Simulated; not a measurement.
Hf6F, 14 atoms in the cell. The cell holds a slab with vacuum, 14 atoms: a = 6.253 Å, b = 6.253 Å, c = 24.520 Å, α = 90.00°, β = 90.00°, γ = 109.47°.  The cell isn't the ideal one: F2 (upright) over a bridge site of the (1 1 0) slab of Hf, cut from the database cell, not relaxed.

- Program: an electronic-structure code
- Task: single point
- Functional: PBE
- Potentials or basis: built-in PAW
- Cutoff: 420 eV (not typed: the program's choice for these potentials)
- k mesh: 5 × 5 × 1
- Occupations: fermi-dirac, width 0.05 eV
- Spin: no spin polarisation
- Boundary along the surface normal: dipole_correction
- Miller: [1, 1, 0]
- Adsorbate: F2
- Bulk formula: Hf

Potentials or basis: built-in PAW.

Run with:

```sh
$ dft run input.yaml --threads 4 --pin off --max-ram 11264MiB --backend cpu --events-out ev --progress --plain --runs-dir out
```

Hardware: 4 threads of Arm Neoverse V1, on a shared host.

**Question.** Estimate the wall time of this run.

**Answer.** It took 56 s on 4 threads of Arm Neoverse V1, on a shared host, peak memory 3.6 GiB. Counts: scf iterations 11, plane waves 17677, k points 9, bands 196.
